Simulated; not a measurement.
K₂PbS₂O₈: field gradients at two levels of theory

Cell: a structure deposited in the COD, ions relaxed with PBE at fixed cell.

Space group R-3m:H (No. 166); a = 5.4970, c = 20.8640 Å, γ = 120.00°.

| site | Wyckoff | site symmetry | x | y | z |
| --- | --- | --- | --- | --- | --- |
| K | 6c | 3m | 0.0000 | 0.0000 | 0.7980 |
| Pb | 3a | -3m | 0.0000 | 0.0000 | 0.0000 |
| S | 6c | 3m | 0.0000 | 0.0000 | 0.4025 |
| O6 | 6c | 3m | 0.0000 | 0.0000 | 0.3313 |
| O8 | 18h | .m | 0.2966 | 0.1483 | 0.4271 |

One atom of each set is listed; the run and its k-mesh use a cell of 13 atoms with edges of 7.64, 7.64, 7.64 Å.

First run. All values are calculated (DFT, PBE, plane waves and PAW, scalar-relativistic, 420 eV cutoff, Γ-centred 5×5×5 k-points, Fermi–Dirac smearing 0.02 eV), not measured.

```json
{"site": "K", "V_zz (10²¹ V/m²)": "-0.29", "η": "0.00"}
{"site": "Pb", "V_zz (10²¹ V/m²)": "-17.02", "η": "0.00"}
{"site": "S", "V_zz (10²¹ V/m²)": "-0.68", "η": "0.00"}
{"site": "O6", "V_zz (10²¹ V/m²)": "13.13", "η": "0.00"}
{"site": "O8", "V_zz (10²¹ V/m²)": "13.29", "η": "0.10"}
```

Second run. The same atoms and settings, except that the functional is r2SCAN and the cutoff is 500 eV.

(1) What does the second run give?

Results:

(1) 

```csv
site,V_zz,η,change of V_zz
K,-0.30,0.00,-0.01
Pb,-16.18,0.00,+0.84
S,-0.69,0.00,-0.01
O6,13.56,0.00,+0.43
O8,13.79,0.09,+0.50
```

The largest change of V_zz is on Pb, from -17.02 to -16.18. In per cent, |V_zz| changes by -5 on Pb, +1 on S, +3 to +4 on O (all sites that start above 0.5).

Spin–orbit coupling is left out, which by the program's warning shifts gradients at and beside heavy atoms such as Pb by some per cent, and by up to a factor of two.
For the second run: The largest force is 0.7 eV/Å, so the atoms aren't at the calculated equilibrium and relaxing them would move these values.

Of two timed runs behind this (inputs of 13 atoms), the shorter needed 41 s of wall time and the longer 59 s, on one thread of Arm Neoverse V2. Launch command: `dft run input.yaml --threads 1 --pin off --max-ram 2560MiB --backend cpu --events-out ev --progress --plain --runs-dir out`. The hosts were shared with other jobs. The program was a development build.
